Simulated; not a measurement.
EuFe2As2:

```xyz
5
Lattice="0.0000 2.7773 6.0295 2.7492 0.0000 6.0295 2.7492 2.7773 0.0000" Properties=species:S:1:pos:R:3 pbc="T T T"
Eu    0.0000    0.0000    0.0000
As    2.7492    2.7773    7.6792
As    2.7492    2.7773    4.3798
Fe    1.3746    1.3886    3.0147
Fe    4.1237    4.1659    9.0442
```

Base run:

| Property | Result |
| --- | --- |
| Program | unnamed code |
| Functional | BLYP |
| Potentials or basis | built-in PAW |
| Cutoff | 420 eV |
| Density cutoff | 1680 eV |
| k mesh | 7 × 7 × 7 |
| Occupations | fermi-dirac, width 0.05 eV |
| Spin | collinear spin, ferromagnetic start |
| Starting moments | [7.0, 0.0, 0.0, 3.0, 3.0] μB |

Its results: band gap on the k mesh none (metal or under the smearing width); pressure -0.2 GPa; net moment 8.25 μB per cell; site moments Eu +6.78; As -0.05; Fe +0.68 μB; largest force 0.676 eV/Å.

Q: The run is repeated on the same cell with these changes: functional from BLYP to r2SCAN; cutoff from 420 eV to 500 eV; density cutoff from 1680 eV to 2000 eV. What comes out?

A: Band gap on the k mesh none (metal or under the smearing width); pressure 1.7 GPa; net moment 12.35 μB per cell; site moments Eu +6.82; As -0.05; Fe +2.67 μB; largest force 1.164 eV/Å.

Caveats: spin-orbit coupling is left out, which moves the levels of the heavy elements; without U or exact exchange the f levels are misplaced, which can close gaps and shift moments and volumes; only a ferromagnetic start was run, and an antiferromagnetic order may lie lower in energy; the PAW data sets come from PBE, with cores solved anew for the run's functional, which leaves a small shift of forces and pressure; the potentials were made for another functional, which shifts forces and pressure (some runs); the magnetic or orbital state may not be the lowest (some runs); forces of over 1 eV/Å show positions far from the minimum, so gaps and moduli don't describe the material at rest (some runs).

Not every run made on this cell is shown here.

Wall times with 5 atoms in the input: BLYP band structure, 46 s; r2SCAN band structure, 1.8 min. They ran on 2 threads of Intel Xeon 6975P-C (Granite Rapids). Launch command: `dft run input.yaml --threads 2 --pin off --max-ram 5632MiB --backend cpu --events-out ev --progress --plain --runs-dir out`. This isn't a like-for-like benchmark. The hosts were shared, so the times are rough. The program was a development build.
